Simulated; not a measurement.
# How the functional changes GdTiGe (COD cell start)

The compound was started in one structure type and brought to zero pressure at each level (plane-wave PAW code unnamed, Gaussian smearing of 0.05 eV, scalar-relativistic unless SOC, spin–orbit coupling, is named). PBE+U (6 eV): U_eff = 6 eV on Gd 4f.

The start was a cell as deposited in COD.

The cell at PBE (neighbours within 15 % of each site's shortest distance, so a longer bond may be listed from one end only): Symmetry: I4/mmm, No. 139, tetragonal system. Conventional cell: a = 4.069 Å, b = 4.069 Å, c = 15.653 Å, α = 90.00°, β = 90.00°, γ = 90.00°. Around Gd (site symmetry 4mm) lie 5 Ge at 3.00 to 3.22 Å and 4 Ti at 3.41 Å. Ti (site symmetry mmm) has 4 Ge at 2.77 Å and 4 Ti at 2.88 Å as nearest neighbours. Ge (site symmetry 4mm) is surrounded by 4 Ti at 2.77 Å and 4 Gd at 3.00 Å.

```csv
level,cutoff (eV),k-mesh,final group,a (Å),c (Å),V (Å³/atom),gap (eV),B0 (GPa),E_f (eV/atom),largest moment (μB),moments
PBE,420,10×10×10,I4/mmm,4.069,15.653,21.60,metal,–,-0.68,7.22,parallel
```

Task: Estimate the row for PBE+U (6 eV) (420 eV, 8×8×8 mesh).

Result: final group I4/mmm, a (Å) 4.072, c (Å) 15.667, V (Å³/atom) 21.65, gap (eV) metal, B0 (GPa) 82, largest moment (μB) 7.30, moments parallel (†).

Volumes against PBE: PBE+U (6 eV) +0.2 %. With the Hubbard U the volume changes by +0.2 %, the largest moment goes from 7.22 to 7.30 μB and no gap opens.

† A lower electronic state or magnetic order may exist, which would shift these entries. The magnetic order is the one that the runs kept or chose among a few; it needn't be the lowest. Without a U the 4f levels of Gd lie too near the Fermi level. The heavy elements are treated without spin–orbit coupling. E_f is the formation energy from the elements run alike, at 0 K, without zero-point energy; it is good to about 0.01 eV/atom as a calculation, less where an element has an open f shell.

All runs used the PAW datasets of the set soft_2.

Timing: 9 of the runs behind this (inputs of 6 atoms) took 1.9 to 4 min of wall time each (median 2.2 min), on 4 threads of Arm Neoverse N1 or Arm Neoverse V1. Launch command: `dft run input.yaml --threads 4 --pin off --max-ram 8192MiB --backend cpu --events-out ev --progress --plain --runs-dir out`. The hosts were shared with other jobs. The program was a development build.
